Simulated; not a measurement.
**RbBePO4: a single-point run**

Aim: the field gradients at the nuclei of RbBePO4, from a sound single-point run.

Program: an electronic-structure code. Level of theory: DFT, PBE, plane-wave PAW, default files, scalar-relativistic. These are calculated values, not measurements.

**1. The system as given**

It takes space group Pna2_1 (No. 33, orthorhombic). Conventional cell: a = 8.650 Å, b = 8.739 Å, c = 5.062 Å, α = 90.00°, β = 90.00°, γ = 90.00°. Rb (site symmetry 1) is surrounded by 15 O at 2.89 to 3.86 Å and 4 Be at 3.42 to 3.83 Å and 5 P at 3.51 to 3.85 Å. Be (site symmetry 1) is surrounded by 4 O at 1.63 to 1.65 Å. P (site symmetry 1) is surrounded by 4 O at 1.53 to 1.56 Å. Around O (site symmetry 1) lie 1 P at 1.56 Å and 1 Be at 1.64 Å. O (site symmetry 1) has 1 P at 1.53 Å and 1 Be at 1.63 Å as nearest neighbours. O (site symmetry 1) has 1 P at 1.55 Å and 1 Be at 1.65 Å as nearest neighbours. O (site symmetry 1) is surrounded by 1 P at 1.54 Å and 1 Be at 1.63 Å.

As a file:

```xyz
28
Lattice="8.6500 0.0000 0.0000 0.0000 8.7391 0.0000 0.0000 0.0000 5.0625" Properties=species:S:1:pos:R:3 pbc="T T T"
Rb    8.6456    2.5529    2.5578
Rb    0.0044    6.1862    0.0265
Rb    4.3206    1.8166    2.5578
Rb    4.3293    6.9225    0.0265
Be    2.7881    3.5578    0.0042
Be    5.8619    5.1813    2.5354
Be    7.1130    0.8118    0.0042
Be    1.5369    7.9273    2.5354
P     1.6117    0.7013    5.0617
P     7.0383    8.0377    2.5305
P     5.9367    3.6682    5.0617
P     2.7133    5.0709    2.5305
O     2.2570    4.0098    1.4879
O     6.3930    4.7293    4.0191
O     6.5820    0.3597    1.4879
O     2.0680    8.3793    4.0191
O     0.0875    0.8541    5.0426
O     8.5625    7.8850    2.5114
O     4.4124    3.5155    5.0426
O     4.2375    5.2236    2.5114
O     2.1013    0.2469    1.4016
O     6.5487    8.4922    3.9328
O     6.4263    4.1226    1.4016
O     2.2237    4.6164    3.9328
O     2.0681    6.4257    2.1705
O     6.5818    2.3134    4.7017
O     6.3931    6.6829    2.1705
O     2.2568    2.0561    4.7017
```

**2. Input and run**

input.yaml

```yaml
crystal:
  lattice:
    - [8.649972, 0.0, 0.0]
    - [0.0, 8.739072, 0.0]
    - [0.0, 0.0, 5.06247]
  atoms:
    - { symbol: Rb, position: [0.999496, 0.292127, 0.505241] }
    - { symbol: Rb, position: [0.000504, 0.707873, 0.005241] }
    - { symbol: Rb, position: [0.499496, 0.207873, 0.505241] }
    - { symbol: Rb, position: [0.500504, 0.792127, 0.005241] }
    - { symbol: Be, position: [0.322319, 0.407109, 0.000831] }
    - { symbol: Be, position: [0.677681, 0.592891, 0.500831] }
    - { symbol: Be, position: [0.822319, 0.092891, 0.000831] }
    - { symbol: Be, position: [0.177681, 0.907109, 0.500831] }
    - { symbol: P, position: [0.186323, 0.080252, 0.999847] }
    - { symbol: P, position: [0.813677, 0.919748, 0.499847] }
    - { symbol: P, position: [0.686323, 0.419748, 0.999847] }
    - { symbol: P, position: [0.313677, 0.580252, 0.499847] }
    - { symbol: O, position: [0.260922, 0.458836, 0.293904] }
    - { symbol: O, position: [0.739078, 0.541164, 0.793904] }
    - { symbol: O, position: [0.760922, 0.041164, 0.293904] }
    - { symbol: O, position: [0.239078, 0.958836, 0.793904] }
    - { symbol: O, position: [0.01011, 0.09773, 0.996077] }
    - { symbol: O, position: [0.98989, 0.90227, 0.496077] }
    - { symbol: O, position: [0.51011, 0.40227, 0.996077] }
    - { symbol: O, position: [0.48989, 0.59773, 0.496077] }
    - { symbol: O, position: [0.242925, 0.028251, 0.276856] }
    - { symbol: O, position: [0.757075, 0.971749, 0.776856] }
    - { symbol: O, position: [0.742925, 0.471749, 0.276856] }
    - { symbol: O, position: [0.257075, 0.528251, 0.776856] }
    - { symbol: O, position: [0.239093, 0.735281, 0.428744] }
    - { symbol: O, position: [0.760907, 0.264719, 0.928744] }
    - { symbol: O, position: [0.739093, 0.764719, 0.428744] }
    - { symbol: O, position: [0.260907, 0.235281, 0.928744] }
kpoints:
  mp_grid: { grid: [3, 3, 5] }
scf:
  occupations: { method: fixed }
  max_iter: 80
hamiltonian:
  xc: pbe
  pseudopotentials: { kind: paw }
output:
  forces: true
  stress: true
  populations: true
  efg:
    quadrupole_moments_barn: { Rb: 0.1335, Be: 0.05288, O: -0.02558 }
    contact_densities: true
```

Launch:

```
$ dft run input.yaml --threads 1 --pin off --max-ram 2560MiB --backend cpu --events-out ev --progress --plain --runs-dir out
```

Q: Will this input give a usable result? If not, why, and what should change?

The run converged and reported no error, with warnings (gradients without spin orbit). That alone doesn't make the input a sound one.

Fixed occupations are right only where a gap separates filled from empty bands at every k-point. This system has one (5.28 eV on the mesh), so they are sound here.

The occupations need no remedy; a run with other occupations serves as a check.

Time and hardware: of two timed runs behind this (inputs of 28 atoms), the shorter took 53 s of wall time and the longer 56 s, on one thread of Intel Xeon Platinum 8375C (Ice Lake). The hosts were shared with other jobs. The program was a development build.
